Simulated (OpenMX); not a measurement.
# Be (Im-3m) in OpenMX: further runs

Runs on Be. Level: PBE. Tasks: single point.

All numbers are computed with OpenMX 3.8.5; they aren't measurements. Logs are shortened: lines on timing, memory, paths and dates and some standing lists are left out, and cuts for length are marked.

**1. The crystal as given**

It takes space group Im-3m (No. 229, cubic). The conventional cell has a = 2.506 Å, b = 2.506 Å, c = 2.506 Å, α = 90.00°, β = 90.00°, γ = 90.00°. Around Be (site symmetry m-3m) lie 8 Be at 2.17 Å.

This isn't the form of Be at room conditions, which is hcp.

**2. Single point, PBE**

Input file Be.dat:

```
System.CurrrentDirectory             ./
System.Name                          Be
DATA.PATH                            ./DFT_DATA13
level.of.stdout                      1
level.of.fileout                     0
Species.Number                       1
<Definition.of.Atomic.Species
  Be  Be7.0-s2p1             Be_PBE13
Definition.of.Atomic.Species>

Atoms.Number                         1
Atoms.SpeciesAndCoordinates.Unit     FRAC
<Atoms.SpeciesAndCoordinates
    1  Be    0.0000000000    0.0000000000    0.0000000000   1.000  1.000
Atoms.SpeciesAndCoordinates>

Atoms.UnitVectors.Unit               Ang
<Atoms.UnitVectors
    -1.2531209513    1.2531209513    1.2531209513
     1.2531209513   -1.2531209513    1.2531209513
     1.2531209513    1.2531209513   -1.2531209513
Atoms.UnitVectors>

scf.XcType                           GGA-PBE
scf.SpinPolarization                 off
scf.ElectronicTemperature            580.226
scf.energycutoff                     300.0
scf.maxIter                          100
scf.EigenvalueSolver                 band
scf.Kgrid                            15 15 15
scf.Mixing.Type                      rmm-diisk
scf.Init.Mixing.Weight               0.05
scf.Min.Mixing.Weight                0.001
scf.Max.Mixing.Weight                0.3
scf.Mixing.History                   25
scf.Mixing.StartPulay                8
scf.criterion                        1.0e-8
scf.stress.tensor                    on
MD.Type                              nomd
```

Potentials or basis: OpenMX 2013 PBE set, Be7.0-s2p1, grid cutoff 300 Ry.

Started as:

```sh
openmx Be.dat -nt 1 > Be.std
```

Be.out:

```text
Required cutoff energy (Ryd) for 3D-grids = 300.0000
      Used cutoff energy (Ryd) for 3D-grids = 285.1222, 285.1222, 285.1222
  Num. of grids of a-, b-, and c-axes = 18, 18, 18

  Num.Grid1.    18
  Num.Grid2.    18
  Num.Grid3.    18

  Cell_Volume =     53.117236490364 (Bohr^3)
  GridVol     =      0.009107893774 (Bohr^3)
  Cell vectors (bohr) of the grid cell (gtv)
    gtv_a = -0.131558623806,  0.131558623806,  0.131558623806
    gtv_b =  0.131558623806, -0.131558623806,  0.131558623806
    gtv_c =  0.131558623806,  0.131558623806, -0.131558623806
    |gtv_a| =  0.227866220605
    |gtv_b| =  0.227866220605
    |gtv_c| =  0.227866220605

***********************************************************

***********************************************************
                  SCF history at MD= 1
***********************************************************

   SCF=   1  NormRD=  1.000000000000  Uele= -0.931877051453
   SCF=   2  NormRD=  0.052748890390  Uele= -0.931876740876
   SCF=   3  NormRD=  0.050132230600  Uele= -0.931876418156
   SCF=   4  NormRD=  0.035253702329  Uele= -0.931873758802
   SCF=   5  NormRD=  0.024791687997  Uele= -0.931870946257
   SCF=   6  NormRD=  0.017434316648  Uele= -0.931867382736
   SCF=   7  NormRD=  0.012260105710  Uele= -0.931863220664
   SCF=   8  NormRD=  0.008621318658  Uele= -0.931859049265
   SCF=   9  NormRD=  0.000025250104  Uele= -0.931843215254
   SCF=  10  NormRD=  0.000001824443  Uele= -0.931843030504
   SCF=  11  NormRD=  0.000000447339  Uele= -0.931843026753

***********************************************************
        Total energy (Hartree) at MD = 1
***********************************************************

  Uele.         -0.931843026753

  Ukin.          0.834360168971
  UH0.         -40.034516417876
  UH1.           0.000049238404
  Una.          -0.983027209465
  Unl.          -0.002930975209
  Uxc0.         -0.319221560697
  Uxc1.         -0.319221560697
  Ucore.        39.659851747879
  Uhub.          0.000000000000
  Ucs.           0.000000000000
  Uzs.           0.000000000000
  Uzo.           0.000000000000
  Uef.           0.000000000000
  UvdW           0.000000000000
  Utot.         -1.164656568690

  Note:
[... 19 lines left out ...]
  (see also PRB 72, 045121(2005) for the energy contributions)

  Chemical potential (Hartree)      -0.241759725024

***********************************************************
           Eigenvalues (Hartree) of SCF KS-eq.
***********************************************************

   Chemical Potential (Hatree) =  -0.24175972502377
   Number of States            =   2.00000000000006
   Eigenvalues
              Up-spin           Down-spin

   kloop=0
   k1=  -0.46667 k2=  -0.46667 k3=  -0.46666

    1   -0.11813901053545  -0.11813901053545
    2   -0.11813647874857  -0.11813647874857
    3   -0.07340665583644  -0.07340665583644
    4    0.43839381953458   0.43839381953458
    5    3.16934420301519   3.16934420301519

   kloop=1
   k1=  -0.46667 k2=  -0.46667 k3=  -0.40000

    1   -0.20396545417663  -0.20396545417663
    2   -0.13864015331963  -0.13864015331963
    3   -0.05141586866946  -0.05141586866946
    4    0.43869360191773   0.43869360191773
    5    2.91608874778087   2.91608874778087

   [... 1685 further k-points ...]

   kloop=1687
   k1=   0.00000 k2=  -0.00000 k3=   0.00000

    1   -0.70062565465025  -0.70062565465025
    2    0.49133991951185   0.49133991951185
    3    0.49157478968395   0.49157478968395
    4    0.49157482061286   0.49157482061286
    5    2.27146614925482   2.27146614925482

***********************************************************
                   Mulliken populations
***********************************************************

  Total spin moment (muB)   0.000000000

                    Up spin      Down spin     Sum           Diff
      1   Be      1.000000000  1.000000000   2.000000000   0.000000000

 Sum of MulP: up   =     1.00000 down          =     1.00000
              total=     2.00000 ideal(neutral)=     2.00000

  Decomposed Mulliken populations

    1   Be          Up spin      Down spin     Sum           Diff
            multiple
  s           0    0.172913341  0.172913341   0.345826682   0.000000000
   sum over m      0.172913341  0.172913341   0.345826682   0.000000000
  s           1    0.010031209  0.010031209   0.020062418   0.000000000
   sum over m      0.010031209  0.010031209   0.020062418   0.000000000
   sum over m+mul  0.182944550  0.182944550   0.365889100   0.000000000
  px          0    0.272351868  0.272351868   0.544703737   0.000000000
  py          0    0.272351751  0.272351751   0.544703502   0.000000000
  pz          0    0.272351831  0.272351831   0.544703662   0.000000000
   sum over m      0.817055450  0.817055450   1.634110900   0.000000000
   sum over m+mul  0.817055450  0.817055450   1.634110900   0.000000000

***********************************************************
       xyz-coordinates (Ang) and forces (Hartree/Bohr)
***********************************************************

<coordinates.forces
  1
    1    Be     0.00000   0.00000   0.00000  -0.000000000000  0.000000000000  0.000000000000
coordinates.forces>

***********************************************************
       Fractional coordinates of the final structure
***********************************************************

     1     Be     0.00000000000000   0.00000000000000   0.00000000000000
```

Run time: 16 s. Hardware: 1 thread of AMD EPYC 7B13 (Zen 3), shared host; peak memory 0.19 GiB.

Results:

* Free energy: -31.6928 eV
* Pressure: -0.3 GPa
* Band gap on the k mesh: none (metal or under the smearing width)

Caveat: the basis of atomic orbitals isn't converged, which shifts pressures, moduli and gaps.

**3. Single point, PBE (strain xx of 0.01 (engineering), atoms clamped)**

Be.dat, as its differences from that of step 2:

```diff
@@ -18,5 +18,5 @@
 <Atoms.UnitVectors
-    -1.2531209513    1.2531209513    1.2531209513
-     1.2531209513   -1.2531209513    1.2531209513
-     1.2531209513    1.2531209513   -1.2531209513
+    -1.2656521608    1.2531209513    1.2531209513
+     1.2656521608   -1.2531209513    1.2531209513
+     1.2656521608    1.2531209513   -1.2531209513
 Atoms.UnitVectors>
@@ -39 +39,2 @@
 MD.Type                              nomd
+scf.Ngrid                            18 18 18
```

Potentials or basis: OpenMX 2013 PBE set, Be7.0-s2p1, fixed grid of 18 × 18 × 18 points.

Started as:

```sh
openmx Be.dat -nt 1 > Be.std
```

Be.out:

```text
Required cutoff energy (Ryd) for 3D-grids = 283.2496
      Used cutoff energy (Ryd) for 3D-grids = 285.1222, 282.3132, 282.3132
  Num. of grids of a-, b-, and c-axes = 18, 18, 18

  Num.Grid1.    18
  Num.Grid2.    18
  Num.Grid3.    18

  Cell_Volume =     53.648408854717 (Bohr^3)
  GridVol     =      0.009198972712 (Bohr^3)
  Cell vectors (bohr) of the grid cell (gtv)
    gtv_a = -0.132874210042,  0.131558623806,  0.131558623806
    gtv_b =  0.132874210042, -0.131558623806,  0.131558623806
    gtv_c =  0.132874210042,  0.131558623806, -0.131558623806
    |gtv_a| =  0.228628298095
    |gtv_b| =  0.228628298095
    |gtv_c| =  0.228628298095

***********************************************************

***********************************************************
                  SCF history at MD= 1
[... 102 lines left out ...]
  Total spin moment (muB)   0.000000000

                    Up spin      Down spin     Sum           Diff
      1   Be      1.000000000  1.000000000   2.000000000   0.000000000

 Sum of MulP: up   =     1.00000 down          =     1.00000
              total=     2.00000 ideal(neutral)=     2.00000

  Decomposed Mulliken populations

    1   Be          Up spin      Down spin     Sum           Diff
            multiple
  s           0    0.175814440  0.175814440   0.351628880   0.000000000
   sum over m      0.175814440  0.175814440   0.351628880   0.000000000
  s           1    0.009706764  0.009706764   0.019413527   0.000000000
   sum over m      0.009706764  0.009706764   0.019413527   0.000000000
   sum over m+mul  0.185521203  0.185521203   0.371042407   0.000000000
  px          0    0.270106340  0.270106340   0.540212679   0.000000000
  py          0    0.272186168  0.272186168   0.544372337   0.000000000
  pz          0    0.272186289  0.272186289   0.544372577   0.000000000
   sum over m      0.814478797  0.814478797   1.628957593   0.000000000
   sum over m+mul  0.814478797  0.814478797   1.628957593   0.000000000

***********************************************************
       xyz-coordinates (Ang) and forces (Hartree/Bohr)
***********************************************************

<coordinates.forces
  1
    1    Be     0.00000   0.00000   0.00000  -0.000000000000 -0.000000000000 -0.000000000000
coordinates.forces>

***********************************************************
       Fractional coordinates of the final structure
***********************************************************

     1     Be     0.00000000000000   0.00000000000000   0.00000000000000
```

Run time: 16 s. Hardware: 1 thread of AMD EPYC 7B13 (Zen 3), shared host; peak memory 0.19 GiB.

Results:

* Free energy: -31.6921 eV
* Pressure: -1.6 GPa
* Band gap on the k mesh: none (metal or under the smearing width)

Caveat: the basis of atomic orbitals isn't converged, which shifts pressures, moduli and gaps.

**4. Single point, PBE (strain xx of -0.01 (engineering), atoms clamped)**

Be.dat, as its differences from that of step 3:

```diff
@@ -18,5 +18,5 @@
 <Atoms.UnitVectors
-    -1.2656521608    1.2531209513    1.2531209513
-     1.2656521608   -1.2531209513    1.2531209513
-     1.2656521608    1.2531209513   -1.2531209513
+    -1.2405897418    1.2531209513    1.2531209513
+     1.2405897418   -1.2531209513    1.2531209513
+     1.2405897418    1.2531209513   -1.2531209513
 Atoms.UnitVectors>
```

Started as:

```sh
openmx Be.dat -nt 1 > Be.std
```

Wall time 18 s (1 thread of AMD EPYC 7B13 (Zen 3), shared host); peak memory 0.2 GiB.

The run converged. Its results:

```yaml
Free_energy: -31.6924 eV
Pressure: 1.1 GPa
Band_gap_on_the_k_mesh: none (metal or under the smearing width)
```

Levels at points of the mesh, in eV from the Fermi level:
| k point | band 1 | band 2 | band 3 | band 4 |
| --- | --- | --- | --- | --- |
| (0.00, 0.00, 0.00) | -12.55 | 20.07 | 20.07 | 20.12 |

Caveat: the basis of atomic orbitals isn't converged, which shifts pressures, moduli and gaps.

**5. Single point, PBE (strain yz of 0.01 (engineering), atoms clamped)**

Be.dat, as its differences from that of step 4:

```diff
@@ -18,5 +18,5 @@
 <Atoms.UnitVectors
-    -1.2405897418    1.2531209513    1.2531209513
-     1.2405897418   -1.2531209513    1.2531209513
-     1.2405897418    1.2531209513   -1.2531209513
+    -1.2531209513    1.2593865561    1.2593865561
+     1.2531209513   -1.2468553465    1.2468553465
+     1.2531209513    1.2468553465   -1.2468553465
 Atoms.UnitVectors>
```

Potentials or basis: OpenMX 2013 PBE set, Be7.0-s2p1, fixed grid of 18 × 18 × 18 points.

Started as:

```sh
openmx Be.dat -nt 1 > Be.std
```

Be.out:

```text
Required cutoff energy (Ryd) for 3D-grids = 284.1860
      Used cutoff energy (Ryd) for 3D-grids = 282.2923, 285.1329, 285.1329
  Num. of grids of a-, b-, and c-axes = 18, 18, 18

  Num.Grid1.    18
  Num.Grid2.    18
  Num.Grid3.    18

  Cell_Volume =     53.115908559434 (Bohr^3)
  GridVol     =      0.009107666077 (Bohr^3)
  Cell vectors (bohr) of the grid cell (gtv)
    gtv_a = -0.131558623806,  0.132216416929,  0.132216416929
    gtv_b =  0.131558623806, -0.130900830682,  0.130900830682
    gtv_c =  0.131558623806,  0.130900830682, -0.130900830682
    |gtv_a| =  0.228626405537
    |gtv_b| =  0.227107301609
    |gtv_c| =  0.227107301609

***********************************************************

***********************************************************
                  SCF history at MD= 1
***********************************************************

   SCF=   1  NormRD=  1.000000000000  Uele= -0.931892767849
   SCF=   2  NormRD=  0.052780077895  Uele= -0.931892446782
   SCF=   3  NormRD=  0.050162198051  Uele= -0.931892115522
   SCF=   4  NormRD=  0.035276666205  Uele= -0.931889406679
   SCF=   5  NormRD=  0.024809134525  Uele= -0.931886553429
   SCF=   6  NormRD=  0.017447472915  Uele= -0.931882954832
   SCF=   7  NormRD=  0.012269966319  Uele= -0.931878762992
   SCF=   8  NormRD=  0.008628672933  Uele= -0.931874567176
   SCF=   9  NormRD=  0.000025059857  Uele= -0.931858656937
   SCF=  10  NormRD=  0.000001819628  Uele= -0.931858470072
   SCF=  11  NormRD=  0.000000438272  Uele= -0.931858466065

***********************************************************
        Total energy (Hartree) at MD = 1
***********************************************************

  Uele.         -0.931858466065

  Ukin.          0.834380084851
  UH0.         -43.468287725507
  UH1.           0.000049354743
  Una.          -0.983064676679
  Unl.          -0.002922348396
  Uxc0.         -0.319224494431
  Uxc1.         -0.319224494431
  Ucore.        43.093654849517
  Uhub.          0.000000000000
  Ucs.           0.000000000000
  Uzs.           0.000000000000
  Uzo.           0.000000000000
  Uef.           0.000000000000
  UvdW           0.000000000000
  Utot.         -1.164639450332

  Note:
[... 19 lines left out ...]
  (see also PRB 72, 045121(2005) for the energy contributions)

  Chemical potential (Hartree)      -0.241766903241

***********************************************************
           Eigenvalues (Hartree) of SCF KS-eq.
***********************************************************

   Chemical Potential (Hatree) =  -0.24176690324140
   Number of States            =   2.00000000000009
   Eigenvalues
              Up-spin           Down-spin

   kloop=0
   k1=  -0.46667 k2=  -0.46667 k3=  -0.46666

    1   -0.12051047006853  -0.12051047006853
    2   -0.11692457761532  -0.11692457761532
    3   -0.07093252332071  -0.07093252332071
    4    0.43841310557245   0.43841310557245
    5    3.16840969267405   3.16840969267405

   kloop=1
   k1=  -0.46667 k2=  -0.46667 k3=  -0.40000

    1   -0.20356010604377  -0.20356010604377
    2   -0.13952160987128  -0.13952160987128
    3   -0.04884164055912  -0.04884164055912
    4    0.43830501197235   0.43830501197235
    5    2.91455823688972   2.91455823688972

   [... 1685 further k-points ...]

   kloop=1687
   k1=   0.00000 k2=  -0.00000 k3=   0.00000

    1   -0.70063192017406  -0.70063192017406
    2    0.48640660118229   0.48640660118229
    3    0.49142070085153   0.49142070085153
    4    0.49626621704678   0.49626621704678
    5    2.27120395747048   2.27120395747048

***********************************************************
                   Mulliken populations
***********************************************************

  Total spin moment (muB)   0.000000000

                    Up spin      Down spin     Sum           Diff
      1   Be      1.000000000  1.000000000   2.000000000   0.000000000

 Sum of MulP: up   =     1.00000 down          =     1.00000
              total=     2.00000 ideal(neutral)=     2.00000

  Decomposed Mulliken populations

    1   Be          Up spin      Down spin     Sum           Diff
            multiple
  s           0    0.172907624  0.172907624   0.345815248   0.000000000
   sum over m      0.172907624  0.172907624   0.345815248   0.000000000
  s           1    0.010032063  0.010032063   0.020064127   0.000000000
   sum over m      0.010032063  0.010032063   0.020064127   0.000000000
   sum over m+mul  0.182939688  0.182939688   0.365879375   0.000000000
  px          0    0.272388130  0.272388130   0.544776261   0.000000000
  py          0    0.272336097  0.272336097   0.544672193   0.000000000
  pz          0    0.272336085  0.272336085   0.544672171   0.000000000
   sum over m      0.817060312  0.817060312   1.634120625   0.000000000
   sum over m+mul  0.817060312  0.817060312   1.634120625   0.000000000

***********************************************************
       xyz-coordinates (Ang) and forces (Hartree/Bohr)
***********************************************************

<coordinates.forces
  1
    1    Be     0.00000   0.00000   0.00000  -0.000000000000  0.000000000000  0.000000000000
coordinates.forces>

***********************************************************
       Fractional coordinates of the final structure
***********************************************************

     1     Be     0.00000000000000   0.00000000000000   0.00000000000000
```

Run time: 18 s. Hardware: 1 thread of AMD EPYC 7B13 (Zen 3), shared host; peak memory 0.19 GiB.

What came out:

| Quantity | Value |
| --- | --- |
| Free energy | -31.6923 eV |
| Pressure | -0.3 GPa |
| Band gap on the k mesh | none (metal or under the smearing width) |

Caveat: the basis of atomic orbitals isn't converged, which shifts pressures, moduli and gaps.

(Continued in part 2 of 2.)
